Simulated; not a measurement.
Does relaxation matter for the field gradients of NaTaO3?

Start: a computed structure from the Materials Project (it need not be an observed phase), atoms as given.

Space group Pnma (No. 62); a = 5.5200, b = 7.7747, c = 5.4539 Å.

| site | Wyckoff | site symmetry | x | y | z |
| --- | --- | --- | --- | --- | --- |
| Na | 4c | .m. | 0.9752 | 0.7500 | 0.9951 |
| Ta | 4b | -1 | 0.0000 | 0.5000 | 0.5000 |
| O9 | 8d | 1 | 0.7891 | 0.4639 | 0.2097 |
| O17 | 4c | .m. | 0.5147 | 0.7500 | 0.0706 |

One atom of each set is listed.

The numbers come from a DFT calculation (PBE, plane waves and PAW, scalar-relativistic, 420 eV cutoff, Γ-centred 4×3×4 k-points, Fermi–Dirac smearing 0.02 eV).

The largest force at the start is 0.026 eV/Å. Relaxing the ions at fixed cell moves them by 0.012 Å at most (atom 3, Na) and 0.008 Å rms.

```
site  moved (Å)                                        first shell before                                         first shell after  V_zz before (10²¹ V/m²)  η before
  Na      0.012               8 O at 2.38–2.72 Å; also 2 O at 3.01–3.09 Å               8 O at 2.37–2.71 Å; also 2 O at 3.02–3.10 Å                    -0.59      0.88
  Ta      0.000                                             6 O at 1.98 Å                                        6 O at 1.98–1.99 Å                     1.89      0.49
  O9      0.008  2 Ta at 1.98 Å, 1 Na at 2.39 Å; also 2 Na at 2.70–2.72 Å  2 Ta at 1.99 Å, 1 Na at 2.39 Å; also 2 Na at 2.70–2.71 Å                     1.56      0.33
 O17      0.008       2 Ta at 1.98 Å, 1 Na at 2.38 Å; also 1 Na at 2.57 Å       2 Ta at 1.98 Å, 1 Na at 2.37 Å; also 1 Na at 2.56 Å                     1.57      0.24
```

(1) How do the gradients change?

## Answers

(1) 

```json
{"site": "Na", "V_zz after": "-0.60", "η after": "0.81", "change of V_zz": "-0.01"}
{"site": "Ta", "V_zz after": "1.90", "η after": "0.42", "change of V_zz": "+0.01"}
{"site": "O9", "V_zz after": "1.60", "η after": "0.33", "change of V_zz": "+0.04"}
{"site": "O17", "V_zz after": "1.62", "η after": "0.24", "change of V_zz": "+0.05"}
```

The largest change of V_zz is on O17, from 1.57 to 1.62. The whole tensor moves most on Ta, by 0.18 along its most changed direction. In per cent, |V_zz| changes by +1 on Na, 0 on Ta, +2 to +3 on O (all sites that start above 0.5).

At this cell the principal stresses reach 5 GPa in size with PBE, which can matter for small gradients. Without spin–orbit coupling the gradients at and beside Ta can be off by some per cent, at some sites by more. With these PAW files V_zz is typically within 2 to 3 % of all-electron values, but misses above 10 % occur on Ta.

Of two timed runs behind this (inputs of 20 atoms), the shorter took 41 s of wall time and the longer 85 s, on one thread of Arm Neoverse V1. Launch command: `dft run input.yaml --threads 1 --pin off --max-ram 3072MiB --backend cpu --events-out ev --progress --plain --runs-dir out`. The hosts were shared with other jobs. The program was a development build.
